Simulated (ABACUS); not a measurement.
# SrFeO3 under changes of volume

One of the cells (11.226 Å³/atom); the others are scaled copies at fixed shape and fractional positions:

```
Sr Fe O
1.0
     3.82881    0.00000    0.00000
     0.00000    3.82881    0.00000
     0.00000    0.00000    3.82881
Sr Fe O
1 1 3
Direct
  0.00000 0.00000 0.00000
  0.50000 0.50000 0.50000
  0.50000 0.50000 0.00000
  0.50000 0.00000 0.50000
  0.00000 0.50000 0.50000
```

The cell is a database's computed one.

```yaml
Program: ABACUS 3.10.1
Functional: PBE
Potentials_or_basis: PseudoDojo NC SR 0.4.1 PBE standard
Cutoff: 1225 eV
Density_cutoff: 4898 eV
Basis: plane waves
k_mesh: 7 × 7 × 7
Occupations: fermi-dirac, width 0.05 eV
Spin: collinear spin, ferromagnetic start
Starting_moments: "[0.0, 3.0, 0.0, 0.0, 0.0] μB"
```

| volume (Å³/atom) | energy over the lowest point (meV/atom) | pressure (GPa) | moment (μB per cell) |
| --- | --- | --- | --- |
| 10.552 | 35.29 | 12.1 | 3.27 |
| 10.777 | ? | ? | ? |
| 11.001 | 9.87 | 6.5 | 3.74 |
| 11.226 | 2.45 | 3.2 | 3.80 |
| 11.450 | 0.00 | 0.0 | 3.82 |
| 11.675 | 1.96 | -2.9 | 3.83 |
| 11.899 | 7.71 | -5.4 | 3.85 |

Question: What does the run at 10.777 Å³/atom give?

Answer: Energy over the lowest point 21.38 meV/atom; pressure 8.8 GPa; moment 3.45 μB per cell.

Worked out: A Birch-Murnaghan fit of order 3 (a polynomial in V^(-2/3)) to the other rows has its minimum at 11.48 Å³/atom with B0 = V·E''(V) = 160 GPa (rough, since the energies scatter). It gives 20.59 meV/atom at 10.777 Å³/atom, against the run's 21.38, and -dE/dV = 9.2 GPa, against 8.8. A parabola through the other rows of the moment, of slope 0.873 μB per Å³/atom there, gives 3.51 μB, against the run's 3.45.

Energies are extrapolated to zero smearing.

Caveats: a cell with one magnetic atom can't hold antiferromagnetic order, which such compounds often take.

Cost: 7 timed runs behind this (PBE equation of state; inputs of 5 atoms) needed 13 to 15 s of wall time each (median 14 s), on 4 MPI ranks of AMD EPYC 9R45 (Zen 5). Launch command: `OMP_NUM_THREADS=1 mpirun -np 4 abacus > log`. The hosts were shared with other jobs.
